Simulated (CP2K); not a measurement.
# Ni under changes of volume

One of the cells (10.597 Å³/atom); the others are scaled copies at fixed shape and fractional positions:

```
Ni
1.0
     2.39667    0.00000    0.00000
    -0.79889    2.25960    0.00000
    -0.79889   -1.12980    1.95687
Ni
1
Direct
  0.00000 0.00000 0.00000
```

This isn't the form of Ni at room conditions, which is fcc.

| Quantity | Value |
| --- | --- |
| Program | CP2K 2026.2 |
| Functional | LDA |
| Potentials or basis | GTH_POTENTIALS Ni GTH-PADE-q18; TZVP-MOLOPT-SR-GTH basis |
| Density cutoff | 8163 eV |
| k mesh | 13 × 13 × 13 |
| Occupations | fermi-dirac, width 0.05 eV |
| Spin | collinear spin, ferromagnetic start |
| Starting moments | [1.0] μB |

```tsv
volume (Å³/atom)	energy over the lowest point (meV/atom)	pressure (GPa)	moment (μB per cell)
9.962	0.00	2.6	0.58
10.174	?	?	?
10.385	7.27	-7.6	0.61
10.597	20.31	-11.8	0.62
10.809	38.65	-15.6	0.63
11.021	61.69	-18.9	0.63
11.233	88.92	-21.9	0.64
```

**Question.** What does the run at 10.174 Å³/atom give?

**Answer.** Energy over the lowest point 0.24 meV/atom; pressure -2.8 GPa; moment 0.59 μB per cell.

Worked out: A Birch-Murnaghan fit of order 3 (a polynomial in V^(-2/3)) to the other rows has its minimum at 10.06 Å³/atom with B0 = V·E''(V) = 259 GPa and B' = 4.8. It gives 0.27 meV/atom at 10.174 Å³/atom, against the run's 0.24, and -dE/dV = -2.9 GPa, against -2.8. A straight line through the other rows of the moment, of slope 0.0452 μB per Å³/atom, gives 0.60 μB, against the run's 0.59.

Energies are extrapolated to zero smearing.

Caveats: the basis of atomic orbitals isn't converged, which shifts pressures, moduli and gaps.

Run times: 7 timed runs behind this (LDA single point) took 3.1 to 3.7 min of wall time each (median 3.3 min), on one thread of Arm Neoverse V2. Launch command: `OMP_NUM_THREADS=1 cp2k.psmp -i ni_eos.inp -o ni_eos.out`. The hosts were shared with other jobs, which can slow a run.
